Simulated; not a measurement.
Runs of the program on LiO. Symmetry: Pm-3m, No. 221, cubic system. The conventional cell has a = 2.538 Å, b = 2.538 Å, c = 2.538 Å, α = 90.00°, β = 90.00°, γ = 90.00°. O (site symmetry m-3m) has 8 Li at 2.20 Å as nearest neighbours. Li (site symmetry m-3m) is surrounded by 8 O at 2.20 Å. The cell comes from a database or a generator and needn't be the stable form of this composition.

```csv
level,cutoff (eV),gap on the mesh (eV),pressure (GPa),relaxed volume (Å³/atom)
RPBE,420,none,0.0,(c)
r2SCAN,500,none,0.0,(d)
r2SCAN+D4,500,none,0.0,7.38
r2SCAN+D3(BJ)-ATM,500,none,0.0,7.34
r2SCAN+D3(BJ),500,none,0.0,(a)
BLYP,420,none,0.0,7.96
PBEsol,420,none,0.0,7.39
LDA,420,none,0.0,6.99
PBE,420,none,0.0,7.74
revPBE,420,none,0.0,8.07
r2SCAN+rVV10,500,none,0.0,(b)
```

Alike in all rows: task relaxation of cell and atoms; potentials or basis built-in PAW; no spin polarisation; cell relaxed; k mesh 10 × 10 × 10; smearing fermi-dirac 0.05 eV.

Fill in the values left out.

(a) 7.27; (b) 7.37; (c) 8.15; (d) 7.44.

Caveats: the plane-wave basis is chosen anew once the cell has moved, so the energies of steps on either side of that aren't comparable; an odd number of electrons without spin polarisation forces a metal; a magnetic or distorted state may lie lower; the PAW data sets come from PBE, with cores solved anew for the run's functional, which leaves a small shift of forces and pressure (some runs); pairwise dispersion overbinds metals, which lowers pressure and volume (some runs); the dispersion damping was fitted for another functional or another form of the correction (some runs).

A gap of «none» marks a metal or a gap under the smearing width.

Time and hardware: 11 timed runs behind this (inputs of 2 atoms) took 1.8 to 9.6 s of wall time each (median 3.1 s), on 2 threads of Arm Neoverse V1. Among them: RPBE cell relaxation, 1.8 s; BLYP cell relaxation, 2.9 s; PBE cell relaxation, 3 s; LDA cell relaxation, 3.1 s; r2SCAN cell relaxation, 4.7 s; r2SCAN+D4 cell relaxation, 9.6 s. Each time covers all that its run computed. The hosts were shared, and the program was a development build.
